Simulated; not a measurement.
# YAu: zone-centre modes under pressure

YAu, Pm-3m, a = 3.550 Å. The structure is a COD entry; whether it is the stable form wasn't checked. The program: PBEsol, PAW, 420 eV, Γ-centred 12×12×12 mesh on 2 atoms, Fermi-Dirac smearing 0.15 eV; no spin polarisation. Cell and atoms are relaxed at each pressure with the symmetry kept; optical modes at Γ by linear response, in cm⁻¹, the highest.

```tsv
P (GPa)	V (Å³/atom)	ω1
0	22.377	105.8
2	21.934	112.6
6	21.170	?
```

Get the mode's Grüneisen parameter γ = −d ln ω/d ln V from the other rows and predict the missing frequency.

ln(V/V0) = 0.0000, -0.0200, -0.0554; a line through ln(ω/ω0) of the 2 known rows gives ω1: γ = 3.115, predicted 125.7, computed 124.7. The miss is 0.8 %, or 5 % of the shift under pressure, so a constant γ serves at that level. In a metal these frequencies hang on the mesh and smearing.

Spin–orbit coupling is left out, which can shift energies with elements as heavy as these.

Run times: 3 timed runs behind this (PBEsol phonon) took 31 to 34 s of wall time each, on one thread of Arm Neoverse V2. The hosts were shared, so the times are rough. The program was a development build.
